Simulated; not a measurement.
Crystal: ScF3.

```
CELL_PARAMETERS angstrom
4.01245 0.00000 0.00000
0.00000 4.01245 0.00000
0.00000 0.00000 4.01245
ATOMIC_POSITIONS crystal
Sc 0.00000 0.00000 0.00000
F 0.00000 0.00000 0.50000
F 0.00000 0.50000 0.00000
F 0.50000 0.00000 0.00000
```

- Program: an electronic-structure code
- Task: relaxation of cell and atoms
- Functional: HF
- Potentials or basis: built-in PAW
- Cutoff: 420 eV (not typed: the program's choice for these potentials)
- k mesh: 4 × 4 × 4
- Occupations: fermi-dirac, width 0.05 eV
- Spin: no spin polarisation

At the start: volume 16.15 Å³/atom.

Task: How do energy, volume and symmetry change on relaxing?

Result: It ends after 5 steps and the volume is 16.78 Å³/atom (+3.9 %); space group Pm-3m (No. 221, to 0.05 Å).

Step by step:
| step | energy change (eV) | largest force (eV/Å) | volume (Å³) |
| --- | --- | --- | --- |
| 1 | 0.0000 | 0.0000 | 64.60 |
| 2 | -0.0279 | 0.0000 | 66.38 |
| 3 | -0.0303 | 0.0000 | 67.10 |
| 4 | -0.0302 | 0.0000 | 67.13 |
| 5 | -0.0310 | 0.0000 | 67.13 |

Final structure:
```cif
data_structure
_symmetry_space_group_name_H-M 'P 1'
_symmetry_Int_Tables_number 1
_cell_length_a 4.0642
_cell_length_b 4.0642
_cell_length_c 4.0642
_cell_angle_alpha 90.000
_cell_angle_beta 90.000
_cell_angle_gamma 90.000
_cell_volume 67.13
loop_
_atom_site_label
_atom_site_type_symbol
_atom_site_fract_x
_atom_site_fract_y
_atom_site_fract_z
_atom_site_occupancy
Sc1 Sc 0.00000 0.00000 0.00000 1
F1 F 0.00000 0.00000 0.50000 1
F2 F 0.00000 0.50000 0.00000 1
F3 F 0.50000 0.00000 0.00000 1
```

Caveat: the plane-wave basis is chosen anew once the cell has moved, so the energies of steps on either side of that aren't comparable; the PAW data sets come from PBE, with cores solved anew for the run's functional, which leaves a small shift of forces and pressure.

Timing: the HF cell relaxation behind this (4 atoms in its input) took 53 s of wall time on 2 threads of Arm Neoverse V2, with a peak memory of 0.95 GiB. Command: `dft run input.yaml --threads 2 --pin off --max-ram 5632MiB --backend cpu --events-out ev --progress --plain --runs-dir out`. The host was shared with other jobs. The program was a development build.
